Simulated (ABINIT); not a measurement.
# Cu (Fm-3m) in ABINIT: notebook, part 3 of 3

ABINIT 10.8.3 (patched build).

## (5) Band structure, LDA-VWN

run.abi

```
ndtset 2

pp_dirpath "./"
pseudos "Cu.upf"

acell 2.556191014 2.556191014 2.556191014 Angstrom
rprim
     0.0000000000     0.7071067812     0.7071067812
     0.7071067812     0.0000000000     0.7071067812
     0.7071067812     0.7071067812     0.0000000000
ntypat 1
znucl 29
natom 1
typat 1
xred
     0.0000000000     0.0000000000     0.0000000000

ecut 42.0

ixc -1007

occopt 3
tsmear 0.05 eV

nstep 100

iomode 3
prtwf 0
prteig 0
prtebands 0
enunit 2
prtden1 1
prtvha1 1
prtvclmb1 1
prtpot1 1
prtelf1 1

kptopt1 1
ngkpt1 13 13 13
nshiftk1 1
shiftk1 0.0 0.0 0.0
nband1 14
tolvrs1 1.0e-10

iscf2 -2
getden2 1
nband2 18
nbdbuf2 2
tolwfr2 1.0e-12
kptopt2 -9
ndivsm2 5
prteig2 1
prtvol2 -3
kptbounds2
     0.0000000000     0.0000000000     0.0000000000
     0.5000000000     0.0000000000     0.5000000000
     0.5000000000     0.2500000000     0.7500000000
     0.3750000000     0.3750000000     0.7500000000
     0.0000000000     0.0000000000     0.0000000000
     0.5000000000     0.5000000000     0.5000000000
     0.6250000000     0.2500000000     0.6250000000
     0.5000000000     0.2500000000     0.7500000000
     0.5000000000     0.5000000000     0.5000000000
     0.3750000000     0.3750000000     0.7500000000
```

Potentials or basis: PseudoDojo NC SR LDA v0.4.1 standard.

Launch:

```console
abinit run.abi > log 2>&1
```

run.abo:

```text
.Version 10.8.3 of ABINIT
 DATASET    1 : space group Fm -3 m (#225); Bravais cF (face-center cubic)
================================================================================
 Values of the parameters that define the memory need for DATASET  1.
     intxc =       0    ionmov =       0      iscf =       7    lmnmax =       6
     lnmax =       6     mgfft =      30  mpssoang =       3    mqgrid =    3001
     natom =       1  nloc_mem =       1    nspden =       1   nspinor =       1
    nsppol =       1      nsym =      48    n1xccc =    2501    ntypat =       1
    occopt =       3   xclevel =       1
       mpw =        1048          nfft =       27000          nkpt =          84
================================================================================
================================================================================

 DATASET    2 : space group Fm -3 m (#225); Bravais cF (face-center cubic)
================================================================================
 Values of the parameters that define the memory need for DATASET  2.
     intxc =       0    ionmov =       0      iscf =      -2    lmnmax =       6
     lnmax =       6     mgfft =      30  mpssoang =       3    mqgrid =    3001
     natom =       1  nloc_mem =       1    nspden =       1   nspinor =       1
    nsppol =       1      nsym =      48    n1xccc =    2501    ntypat =       1
    occopt =       3   xclevel =       1
       mpw =        1048          nfft =       27000          nkpt =          87
================================================================================
================================================================================

--------------------------------------------------------------------------------
------------- Echo of variables that govern the present computation ------------
--------------------------------------------------------------------------------
 -outvars: echo values of preprocessed input variables --------
            acell      4.8305009420E+00  4.8305009420E+00  4.8305009420E+00 Bohr
              amu      6.35460000E+01
             ecut      4.20000000E+01 Hartree
           enunit           2
           getden1          0
           getden2          1
             iscf1          7
             iscf2         -2
              ixc       -1007
           jdtset        1    2
           kptopt1          1
           kptopt2         -9
         kptrlatt       13    0    0      0   13    0      0    0   13
          kptrlen1     6.27965122E+01
          kptrlen2     3.00000000E+01
            natom           1
            nband1         14
            nband2         18
           nbdbuf1          0
           nbdbuf2          2
           ndtset           2
           ndivsm1          0
           ndivsm2          5
            ngfft          30      30      30
             nkpt1         84
             nkpt2         87
            nstep         100
             nsym          48
           ntypat           1
           occopt           3
        prtebands           0
           prteig1          0
           prteig2          1
           prtelf1          1
           prtelf2          0
           prtpot1          1
           prtpot2          0
         prtvclmb1          1
         prtvclmb2          0
           prtvha1          1
           prtvha2          0
           prtvol1          0
           prtvol2         -3
[... 836 lines left out ...]
pressure_GPa: null
xred      :
- [  0.0000E+00,   0.0000E+00,   0.0000E+00, Cu]
cartesian_forces: null
force_length_stats: {min: null, max: null, mean: null, }
...

 Integrated electronic density in atomic spheres:
 ------------------------------------------------
 Atom  Sphere_radius  Integrated_density
    1        2.00000         17.35641951
================================================================================

 ----iterations are completed or convergence reached----

 Mean square residual over all n,k,spin=   38.824E-14; max=  98.994E-14
 reduced coordinates (array xred) for    1 atoms
       0.000000000000      0.000000000000      0.000000000000

 cartesian coordinates (angstrom) at end:
    1      0.00000000000000     0.00000000000000     0.00000000000000
 length scales=  4.830500941967  4.830500941967  4.830500941967 bohr
              =  2.556191014000  2.556191014000  2.556191014000 angstroms
 Eigenvalues (hartree) for nkpt=  87  k points:
 kpt#   1, nband= 18, wtk=  1.00000, kpt=  0.0000  0.0000  0.0000 (reduced coord)
  -3.75779   -2.20632   -2.20632   -2.20632    0.00254    0.23907    0.23907    0.23907
   0.27075    0.27075    1.18529    1.27245    1.27245    1.27245    1.36468    1.36468
   1.36468    1.51340
 kpt#   2, nband= 18, wtk=  1.00000, kpt=  0.0357  0.0000  0.0357 (reduced coord)
  -3.75778   -2.20636   -2.20633   -2.20633    0.00483    0.23838    0.23963    0.23963
   0.27012    0.27101    1.17667    1.24648    1.24648    1.26325    1.37819    1.39195
   1.39195    1.51852
 kpt#   3, nband= 18, wtk=  1.00000, kpt=  0.0714  0.0000  0.0714 (reduced coord)
  -3.75775   -2.20651   -2.20639   -2.20639    0.01165    0.23634    0.24128    0.24128
   0.26827    0.27176    1.15628    1.19992    1.19992    1.24015    1.41315    1.44223
   1.44223    1.49288
 kpt#   4, nband= 18, wtk=  1.00000, kpt=  0.1071  0.0000  0.1071 (reduced coord)
  -3.75771   -2.20674   -2.20648   -2.20648    0.02289    0.23306    0.24400    0.24400
   0.26537    0.27298    1.13201    1.15088    1.15088    1.21047    1.41533    1.46154
   1.49715    1.49715
 kpt#   5, nband= 18, wtk=  1.00000, kpt=  0.1429  0.0000  0.1429 (reduced coord)
[... 316 lines left out ...]
  -3.75714   -2.20971   -2.20829   -2.20731    0.19364    0.21223    0.23670    0.26086
   0.28894    0.45045    0.51009    0.76576    0.96994    1.08281    1.54026    1.54806
   1.60677    1.81762
 kpt#  85, nband= 18, wtk=  1.00000, kpt=  0.4028  0.4028  0.6944 (reduced coord)
  -3.75712   -2.20953   -2.20860   -2.20741    0.19638    0.20665    0.23813    0.26685
   0.28849    0.48067    0.52068    0.70624    0.94303    1.07329    1.51608    1.59583
   1.63492    1.80664
 kpt#  86, nband= 18, wtk=  1.00000, kpt=  0.3889  0.3889  0.7222 (reduced coord)
  -3.75710   -2.20945   -2.20877   -2.20749    0.19506    0.20277    0.24279    0.27211
   0.28860    0.50709    0.53362    0.65809    0.92007    1.06527    1.46168    1.64577
   1.68561    1.80835
 kpt#  87, nband= 18, wtk=  1.00000, kpt=  0.3750  0.3750  0.7500 (reduced coord)
  -3.75709   -2.20953   -2.20872   -2.20757    0.19169    0.20011    0.24855    0.27579
   0.28966    0.50724    0.55888    0.63481    0.90155    1.05885    1.40801    1.68159
   1.72842    1.82994
 Eigenvalues (   eV  ) for nkpt=  87  k points:
 kpt#   1, nband= 18, wtk=  1.00000, kpt=  0.0000  0.0000  0.0000 (reduced coord)
-102.25466  -60.03693  -60.03693  -60.03693    0.06920    6.50537    6.50537    6.50537
   7.36753    7.36753   32.25348   34.62517   34.62517   34.62517   37.13488   37.13488
  37.13488   41.18166
 kpt#   2, nband= 18, wtk=  1.00000, kpt=  0.0357  0.0000  0.0357 (reduced coord)
-102.25441  -60.03812  -60.03724  -60.03724    0.13139    6.48662    6.52058    6.52058
   7.35035    7.37458   32.01884   33.91834   33.91834   34.37479   37.50258   37.87701
  37.87701   41.32101
 kpt#   3, nband= 18, wtk=  1.00000, kpt=  0.0714  0.0000  0.0714 (reduced coord)
-102.25369  -60.04215  -60.03880  -60.03880    0.31696    6.43107    6.56548    6.56548
   7.30007    7.39507   31.46396   32.65153   32.65153   33.74610   38.45387   39.24497
  39.24497   40.62342
 kpt#   4, nband= 18, wtk=  1.00000, kpt=  0.1071  0.0000  0.1071 (reduced coord)
-102.25252  -60.04846  -60.04134  -60.04134    0.62285    6.34201    6.63955    6.63955
   7.22116    7.42817   30.80355   31.31693   31.31693   32.93870   38.51320   39.77044
  40.73962   40.73962
 kpt#   5, nband= 18, wtk=  1.00000, kpt=  0.1429  0.0000  0.1429 (reduced coord)
[... 317 lines left out ...]
   7.86233   12.25730   13.88022   20.83729   26.39329   29.46478   41.91258   42.12475
  43.72235   49.45994
 kpt#  85, nband= 18, wtk=  1.00000, kpt=  0.4028  0.4028  0.6944 (reduced coord)
-102.23640  -60.12449  -60.09899  -60.06658    5.34374    5.62328    6.47979    7.26140
   7.85025   13.07957   14.16841   19.21781   25.66119   29.20574   41.25459   43.42473
  44.48837   49.16115
 kpt#  86, nband= 18, wtk=  1.00000, kpt=  0.3889  0.3889  0.7222 (reduced coord)
-102.23590  -60.12220  -60.10378  -60.06897    5.30789    5.51755    6.60677    7.40443
   7.85308   13.79876   14.52049   17.90743   25.03637   28.98758   39.77445   44.78365
  45.86771   49.20762
 kpt#  87, nband= 18, wtk=  1.00000, kpt=  0.3750  0.3750  0.7500 (reduced coord)
-102.23560  -60.12440  -60.10245  -60.07092    5.21623    5.44514    6.76337    7.50462
   7.88211   13.80269   15.20797   17.27410   24.53241   28.81290   38.31388   45.75852
  47.03267   49.79525

== END DATASET(S) ==============================================================
================================================================================

 -outvars: echo values of variables after computation  --------
            acell      4.8305009420E+00  4.8305009420E+00  4.8305009420E+00 Bohr
           etotal1    -1.8946963862E+02
            fcart1    -0.0000000000E+00 -0.0000000000E+00 -0.0000000000E+00
            rprim      0.0000000000E+00  7.0710678120E-01  7.0710678120E-01
                       7.0710678120E-01  0.0000000000E+00  7.0710678120E-01
                       7.0710678120E-01  7.0710678120E-01  0.0000000000E+00
           strten1     5.0985417376E-04  5.0985417376E-04  5.0985417376E-04
                       0.0000000000E+00  0.0000000000E+00  0.0000000000E+00
 Calculation completed.
```

Results:

- Free energy: -5155.7315 eV
- Band gap on the k mesh: none (metal or under the smearing width)
- Valence electrons inside the program's atomic spheres: Cu 17.36 (radii [1.0584] Å)

Levels at the corners of the path, in eV from the Fermi level:
```tsv
point	band 5	band 6	band 7	band 8	band 9	band 10	band 11	band 12	band 13	band 14
Γ	-9.63	-3.19	-3.19	-3.19	-2.33	-2.33	22.56	24.93	24.93	24.93
X	-5.07	-4.61	-1.76	-1.61	-1.61	1.23	6.90	12.75	12.75	17.48
W	-4.31	-3.72	-3.72	-2.38	-1.61	5.97	5.97	8.19	8.40	28.03
K	-4.48	-4.25	-2.93	-2.19	-1.82	4.10	5.51	7.58	14.83	19.12
Γ	-9.63	-3.19	-3.19	-3.19	-2.33	-2.33	22.56	24.93	24.93	24.93
L	-5.31	-3.22	-3.22	-1.75	-1.75	-1.23	3.52	21.05	21.66	21.66
U	-4.48	-4.25	-2.93	-2.19	-1.82	4.10	5.51	7.58	14.83	19.12
W	-4.31	-3.72	-3.72	-2.38	-1.61	5.97	5.97	8.19	8.40	28.03
L	-5.31	-3.22	-3.22	-1.75	-1.75	-1.23	3.52	21.05	21.66	21.66
K	-4.48	-4.25	-2.93	-2.19	-1.82	4.10	5.51	7.58	14.83	19.12
```

Caveat: the cutoff is too short for stress, so the log's stress isn't used.

## (6) Summary

```tsv
task	level	potentials or basis	cutoff (eV)	fine-grid cutoff	gap on the mesh (eV)
equation of state	BP86+D2	JTH PAW PBE v2.0	544	1088.46 eV	-
band structure	LDA	JTH PAW LDA v2.0	544	1088.46 eV	none
equation of state	AM05	JTH PAW PBE v2.0	544	1088.46 eV	-
band structure	LDA-VWN	PseudoDojo NC SR LDA v0.4.1 standard	1143	-	none
```

Alike in all rows: no spin polarisation; cell as given; k mesh 13 × 13 × 13; smearing fermi-dirac 0.05 eV.

Caveats: pressures at fixed basis lie under the slope of the energies (some runs); the PAW data sets were made with another functional, which shifts forces and pressure a little (some runs).

Total energies depend on the potentials used, so only differences within one code and one set of settings carry meaning.
